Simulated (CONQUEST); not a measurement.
The system is PtS2.

```
Pt S
1.0
     3.54320    0.00000    0.00000
     0.00000    5.03880    0.00000
     0.00000    0.00000    6.13700
Pt S
2 4
Cartesian
  0.0000 0.0000 0.0000
  1.7716 0.0000 3.0685
  0.0000 3.8950 2.0457
  1.7716 3.8950 5.1142
  0.0000 1.1438 4.0913
  1.7716 1.1438 1.0228
```

* Program: CONQUEST 1.3
* Task: single point
* Functional: PBEsol
* Potentials or basis: PseudoDojo NC PBEsol, DZP, grid cutoff 120 Ha
* k mesh: 8 × 5 × 5
* Occupations: fermi-dirac, width 0.05 eV
* Spin: no spin polarisation

On this cell: pressure 9.6 GPa; largest force 1.612 eV/Å; band gap on the k mesh 0.75 eV.

The same run follows on a disturbed copy (atoms moved at random, drawn with an rms of 0.05 Å):

```
CELL_PARAMETERS angstrom
3.54320 0.00000 0.00000
0.00000 5.03880 0.00000
0.00000 0.00000 6.13700
ATOMIC_POSITIONS crystal
Pt 0.49378 0.01005 0.49971
Pt 0.99378 0.01005 0.99971
S 0.49748 0.77169 0.83359
S 0.99748 0.77169 0.33359
S 0.00395 0.23435 0.66753
S 0.50395 0.23435 0.16753
```

What does the disturbed cell give?

The energy moves by -13.8 meV/atom; pressure 7.7 GPa; largest force 1.717 eV/Å; band gap on the k mesh 0.72 eV.

Forces on the atoms (eV/Å):
```
Pt   0.548 -0.763  0.098
Pt   0.548 -0.763  0.098
S   -0.096 -0.894 -0.024
S   -0.096 -0.894 -0.024
S   -0.429  1.661 -0.070
S   -0.429  1.661 -0.070
```

Stress tensor (GPa, compression positive):
```
 7.96 -1.03 -0.66
-1.03  6.96 -0.15
-0.66 -0.15  8.30
```

Caveats: the box holds several primitive cells, so bands are folded and the points are those of the box's own zone; spin-orbit coupling is left out, which moves the levels of the heavy elements; an odd mesh through Γ misses points on the zone boundary, where band edges often lie; the basis of atomic orbitals isn't converged, which shifts pressures, moduli and gaps; forces of over 1 eV/Å show positions far from the minimum, so gaps and moduli don't describe the material at rest (some runs).

Run times: of two timed runs behind this (PBEsol single point), the shorter needed 49 s of wall time and the longer 52 s, on one thread of AMD EPYC 9R45 (Zen 5). Launch command: `OMP_NUM_THREADS=1 Conquest`. The hosts were shared, so the times are rough.
